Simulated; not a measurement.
The system is EuMg2Bi2.

```xyz
5
Lattice="4.7716 0.0000 0.0000 -2.3858 4.1323 0.0000 0.0000 0.0000 7.8365" Properties=species:S:1:pos:R:3 pbc="T T T"
Bi    0.0000    2.7549    5.8780
Bi    2.3858    1.3774    1.9585
Eu    0.0000    0.0000    0.0000
Mg    0.0000    2.7549    2.9183
Mg    2.3858    1.3774    4.9182
```

| Property | Result |
| --- | --- |
| Program | unnamed code |
| Task | relaxation of cell and atoms |
| Functional | LDA |
| Potentials or basis | built-in PAW |
| Cutoff | 420 eV (not typed: the program's choice for these potentials) |
| k mesh | 7 × 7 × 4 |
| Occupations | fermi-dirac, width 0.05 eV |
| Spin | collinear spin, ferromagnetic start |
| Starting moments | [0.0, 0.0, 7.0, 0.0, 0.0] μB |

At the start: volume 30.90 Å³/atom.

**Question.** Where does the relaxation end?

**Answer.** It ends after 5 steps and the volume is 29.09 Å³/atom (-5.9 %); space group P-3m1 (No. 164, to 0.05 Å); moment 7.00 μB per cell.

Step by step:
```csv
step,energy change (eV),largest force (eV/Å),volume (Å³)
1,0.0000,0.1806,154.52
2,-0.0740,0.1049,145.17
3,-0.0780,0.0456,145.14
4,-0.0784,0.0012,145.44
5,-0.0765,0.0013,145.44
```

Final structure:
```
CELL_PARAMETERS angstrom
4.71656 0.00000 0.00000
-2.35828 4.08466 0.00000
0.00000 0.00000 7.54948
ATOMIC_POSITIONS crystal
Bi 0.33333 0.66667 0.75806
Bi 0.66667 0.33333 0.24194
Eu 0.00000 0.00000 0.00000
Mg 0.33333 0.66667 0.36869
Mg 0.66667 0.33333 0.63131
```

Caveat: the plane-wave basis is chosen anew once the cell has moved, so the energies of steps on either side of that aren't comparable; without U or exact exchange the f levels are misplaced, which can close gaps and shift moments and volumes; the PAW data sets come from PBE, with cores solved anew for the run's functional, which leaves a small shift of forces and pressure.

Time and hardware: the LDA cell relaxation behind this (5 atoms in its input) took 22 s (wall time) on 2 threads of AMD EPYC 9R45 (Zen 5), with a peak memory of 0.68 GiB. Launch command: `dft run input.yaml --threads 2 --pin off --max-ram 5632MiB --backend cpu --events-out ev --progress --plain --runs-dir out`. The host was shared, so the time is rough. The program was a development build.
